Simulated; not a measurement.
CaH4Cl2O2 — ⁴³Ca NMR of the central transition

Cell: a Materials Project structure (computed, not necessarily an observed phase), atoms as given.

Space group Pbcn (No. 60); a = 5.8986, b = 7.6007, c = 12.1259 Å.

```csv
site,Wyckoff,site symmetry,x,y,z
Ca,4c,.2.,0.0000,0.7824,0.7500
H5,8d,1,0.4013,0.7153,0.6033
H13,8d,1,0.2547,0.8510,0.5355
Cl,8d,1,0.7190,0.5511,0.6351
O,8d,1,0.2620,0.7865,0.6055
```

One atom of each set is listed.

The numbers come from a DFT calculation (PBE, plane waves and PAW, scalar-relativistic, 420 eV cutoff, Γ-centred 4×3×2 k-points, Fermi–Dirac smearing 0.02 eV).

⁴³Ca has I = 7/2 and Q = -40.80 mb (Pyykkö 2018); at 7.05 T its Larmor frequency is ν₀ = 20.2 MHz. Only the quadrupole interaction is simulated: positions count from each site's isotropic chemical shift, and shift anisotropy, dipolar and J coupling are left out, though they dominate static lines narrower than about 10 kHz.

Q: Simulate the second-order pattern (static powder, Gaussian broadening 0.4 kHz) of site Ca (2 O at 2.34 Å, 4 Cl at 2.79 Å).

A: The calculation gives C_Q = 3.14 MHz and η = 0.24, so ν_Q = 0.225 MHz and the centre of gravity lies at -62.8 ppm (-1.27 kHz).

| offset (kHz) | height |
| --- | --- |
| -5.624 | 0 |
| -5.339 | 7 |
| -5.055 | 35 |
| -4.770 | 54 |
| -4.485 | 58 |
| -4.200 | 63 |
| -3.915 | 69 |
| -3.630 | 79 |
| -3.345 | 97 |
| -3.060 | 100 |
| -2.776 | 82 |
| -2.491 | 71 |
| -2.206 | 65 |
| -1.921 | 61 |
| -1.636 | 59 |
| -1.351 | 57 |
| -1.066 | 56 |
| -0.781 | 55 |
| -0.497 | 55 |
| -0.212 | 54 |
| 0.073 | 49 |
| 0.358 | 45 |
| 0.643 | 47 |
| 0.928 | 50 |
| 1.213 | 56 |
| 1.498 | 67 |
| 1.783 | 90 |
| 2.067 | 94 |
| 2.352 | 66 |
| 2.637 | 37 |
| 2.922 | 8 |
| 3.207 | 0 |

Cost: the run behind this (36 atoms in its input) needed 2.2 min of wall time on one thread of Arm Neoverse N1. The command was `dft run input.yaml --threads 1 --pin off --max-ram 2560MiB --backend cpu --events-out ev --progress --plain --runs-dir out`. The host was shared, so the time is rough. The program was a development build.
